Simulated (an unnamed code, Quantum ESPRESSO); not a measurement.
MoPt and the pressure, program beside program

The cell as given:

The structure is hexagonal, space group P-6m2 (No. 187). The conventional cell has a = 2.821 Å, b = 2.821 Å, c = 4.527 Å, α = 90.00°, β = 90.00°, γ = 120.00°. Pt (site symmetry -6m2) is surrounded by 6 Mo at 2.79 Å and 6 Pt at 2.82 Å. Mo (site symmetry -6m2) has 6 Pt at 2.79 Å and 6 Mo at 2.82 Å as nearest neighbours.

The cell comes from a database or a generator and needn't be the stable form of this composition.

Kept alike: task relaxation of cell and atoms; functional PBEsol; k mesh 11 × 11 × 6; occupations fermi-dirac, width 0.05 eV; no spin polarisation. The mesh is that of the run's cell of 2 atoms. No spin-orbit coupling.

- A: unnamed code, all-electron LAPW, scalar-relativistic
- B: Quantum ESPRESSO, GBRV 1.5 PBEsol, cutoff 707 eV

| pressure (GPa) | A: volume (Å³/atom) | B: volume (Å³/atom) |
| --- | --- | --- |
| 0 | 14.980 | 14.947 |
| 5 | 14.737 | 14.706 |
| 10 | 14.515 | 14.485 |
| 20 | 14.121 | 14.093 |
| 30 | 13.779 | 13.753 |

Values hold for each row's relaxed cell, which stops near the pressure aimed at. The runs follow the start's structure, whether or not it is the stable one at these pressures.

How large is the effect of the pressure, and do the programs agree on it?

From 0 to 30 GPa the volume moves by -1.201 in A, -1.194 in B (Å³/atom). Row by row the programs differ by 0.026 to 0.033, and over this span the shifts, as printed, agree within 1 %.

Wall times with 2 atoms in the input: PBEsol cell relaxation in the unnamed code (5 runs), 3.4 to 4 min each on one thread of Arm Neoverse V2. Each time covers all that its run computed. The hosts were shared, so the times are rough. The unnamed code was a development build. Quantum ESPRESSO was version 7.5.
